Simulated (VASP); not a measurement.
Runs of VASP 6.6.1 on BPO4. Symmetry: I-4, No. 82, tetragonal system. Conventional cell: a = 4.332 Å, b = 4.332 Å, c = 6.640 Å, α = 90.00°, β = 90.00°, γ = 90.00°. P (site symmetry -4) has 4 O at 1.54 Å as nearest neighbours. Around O (site symmetry 1) lie 1 B at 1.44 Å and 1 P at 1.54 Å. B (site symmetry -4) has 4 O at 1.44 Å as nearest neighbours. 

| task | level | potentials or basis | cell | cutoff (eV) | smearing | gap on the mesh (eV) | pressure (GPa) | relaxed volume (Å³/atom) | largest force (eV/Å) |
| --- | --- | --- | --- | --- | --- | --- | --- | --- | --- |
| single point | PBE | VASP PAW PBE potentials, release 64 (P, O, B) | as given | 520 | gaussian 0.013 eV | 7.48 | 7.7 | - | 1.43 |
| band structure | PBE | VASP PAW PBE potentials, release 64 (P, O, B) | as given | 500 | fermi-dirac 0.05 eV | 7.48 | - | - | - |
| relaxation of cell and atoms | PBE | VASP PAW PBE potentials, release 64 (P_GW, O_GW, B_GW) | relaxed | 630 | fermi-dirac 0.05 eV | 7.21 | -0.1 | 11.04 | - |
| band structure | PBE | VASP PAW PBE potentials, release 64 (P_GW, O_GW, B_GW) | as given | 550 | fermi-dirac 0.05 eV | (b) | - | - | - |
| relaxation of cell and atoms | vdW-DF-cx | VASP PAW PBE potentials, release 64 (P, O, B) | relaxed | 600 | fermi-dirac 0.05 eV | 7.48 | 0.0 | (a) | - |
| relaxation of cell and atoms | PBE | VASP PAW PBE potentials, release 64 (P, O, B) | relaxed | 600 | fermi-dirac 0.05 eV | 7.28 | 0.0 | 10.97 | - |
| band structure | PBE | VASP PAW PBE potentials, release 64 (P, O, B) | as given | 520 | fermi-dirac 0.05 eV | 7.48 | 7.7 | - | 1.43 |
| single point | PBE | VASP PAW PBE potentials, release 64 (P, O, B) | as given | 520 | gaussian 0.015 eV | 7.48 | 7.7 | - | 1.42 |

Alike in all rows: no spin polarisation; k mesh 9 × 9 × 9.

Problem. Fill in the values left out.

Solution. (a) 10.46; (b) 7.51.

Caveats: an odd mesh through Γ misses points on the zone boundary, where band edges often lie (some runs); forces of over 1 eV/Å show positions far from the minimum, so gaps and moduli don't describe the material at rest (some runs); the PAW data sets were made with another functional, which shifts forces and pressure a little (some runs).

Wall time of the runs with 6 atoms in the input: PBE band structure (3 runs), 2.9 to 5.2 min each; PBE single point (2 runs), 2 to 4.9 min each; PBE cell relaxation (2 runs), 19 to 29 min each; vdW-DF-cx cell relaxation, 42 min. They ran on one MPI rank of AMD EPYC 7R13 (Zen 3) or AMD EPYC 9R14 (Zen 4). Launch command: `mpirun -np 1 vasp_std > vasp.out`. This isn't a like-for-like benchmark. The hosts were shared with other jobs, which can slow a run.
